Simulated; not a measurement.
A plane-wave DFT run (scalar-relativistic PAW potentials unless the input names others): input and command.

```yaml
crystal:
  lattice:
    - [3.2828540775, 0.0, 0.0]
    - [-1.6414270388, 2.843035028, 0.0]
    - [0.0, 0.0, 17.5779173071]
  atoms:
    - { symbol: Mo, position: [0.0, 0.0, 0.0] }
    - { symbol: Se, position: [0.3333333333, 0.6666666667, 0.0952825273] }
    - { symbol: Se, position: [0.3333333333, 0.6666666667, 0.9047174727] }
basis:
  ecutwfc: 420
kpoints:
  mp_grid: { grid: [4, 4, 1] }
hamiltonian:
  xc: pbe
  dispersion: d3bj
scf:
  occupations: { method: gaussian, width: 0.05 }
  mixing: { preconditioner: none }
output:
  forces: true
  eigenvalues: true
  stress: true
```

```bash
dft run input.yaml --threads 1 --pin off --max-ram 2560MiB --backend cpu --events-out ev --progress --plain --runs-dir out
```

Abridged log:
```
Basis set: ecut = 420 eV, 3263 PW (Γ), exchange–correlation on 48×48×240 points (8 copies of the dense FFT grid, shifted against one another)
Bands: 28, of which v1, the nominal top of the filled ones, is band 23 counted from 1 (22 counted from 0)
Symmetry: 12 space group operations
k-points: 4 of 16 (time reversal used)
SCF iter   1: F=—  HF=-15897.310296 eV  |F-HF|=—  |Δ(HF+E_count)|=         —  Δρ=3.00e-3  dr2=4.01e-3  ethr=1.77e-3  ⟨swp⟩=8.0  Hψ=516  notcnv=0
SCF iter   2: F=—  HF=-15897.314893 eV  |F-HF|=—  |Δ(HF+E_count)|=   4.60e-3  Δρ=1.58e-3  dr2=1.67e-3  ethr=8.71e-6  ⟨swp⟩=3.0  Hψ=215  notcnv=0  defer=4
SCF iter   3: F=—  HF=-15897.318195 eV  |F-HF|=—  |Δ(HF+E_count)|=   3.30e-3  Δρ=1.45e-3  dr2=1.17e-2  ethr=3.63e-6  ⟨swp⟩=2.5  Hψ=201  notcnv=0  recentre
automatic band count: iteration 3 solves 27 bands in place of 28: the levels show a gap, and the empty bands left out lie too high to hold charge; the band table lists the bands solved (type scf.n_extra_bands for more)
SCF iter   4: F=—  HF=-15897.316988 eV  |F-HF|=—  |Δ(HF+E_count)|=   1.21e-3  Δρ=1.90e-4  dr2=6.15e-5  ethr=3.63e-6  ⟨swp⟩=2.0  Hψ=153  notcnv=0
SCF iter   5: F=—  HF=-15897.316969 eV  |F-HF|=—  |Δ(HF+E_count)|=   1.92e-5  Δρ=6.97e-5  dr2=3.07e-6  ethr=1.34e-7  ⟨swp⟩=2.0  Hψ=138  notcnv=0
SCF iter   6: F=—  HF=-15897.316972 eV  |F-HF|=—  |Δ(HF+E_count)|=   2.93e-6  Δρ=1.07e-5  dr2=1.57e-7  ethr=6.68e-9  ⟨swp⟩=2.0  Hψ=178  notcnv=0
SCF iter   7: F=-15897.316972 eV  HF=-15897.316972 eV  |F-HF|=2.60e-8  |Δ(HF+E_count)|=   8.89e-8  Δρ=2.36e-6  dr2=9.10e-9  ethr=2.17e-10  ⟨swp⟩=6.0  Hψ=478  notcnv=0
SCF 1 converged in 7 iterations: F = -15897.316972 eV  dr2 = 9.10e-9
SCF converged after 7 iterations
Free energy (F): -15897.316972 eV
Harris-Foulkes:  -15897.316972 eV  (|F-HF|=2.60e-8)
Internal energy: -15897.316972 eV  (E = F + TS)
E sigma→0 (E₀):  -15897.316972 eV
Fermi energy:    1.861426 eV
  E_disp       = -1.044387  (pairwise vdW)
--- Forces (eV/Å), atoms counted from 1 ---
  atom   1  Mo     0.00000000     0.00000000     0.00000000
  atom   2  Se     0.00000000     0.00000000    -0.02685085
  atom   3  Se     0.00000000     0.00000000     0.02685085
--- Stress (GPa, compression-positive) ---
       -0.109939       0.000000       0.000000
        0.000000      -0.109939       0.000000
        0.000000       0.000000      -0.100393
  P = ⅓ Tr σ = -0.1068 GPa (-1.068 kbar)
```

Apart from outputs and empty bands, the input differs from a reference run on usual settings in scf.mixing.preconditioner: not typed → "none"; kpoints.mp_grid.grid: [9, 9, 2] → [4, 4, 1]. The reference, at the same geometry, gave pressure -0.02 GPa, largest force 0.000 eV/Å, gap on the mesh 1.55 eV. This run converged in 7 SCF iterations (reference: 8) with an energy at zero smearing 18.97 meV/atom below the reference's, pressure -0.11 GPa, largest force 0.027 eV/Å, gap on the mesh 2.16 eV. Its k mesh is looser than usual, and the result moved.

Time: 2.8 s on 1 thread of Intel(R) Xeon(R) Platinum 8259CL CPU @ 2.50GHz (Skylake/Cascade Lake), on a shared host, peak memory 0.4 GiB.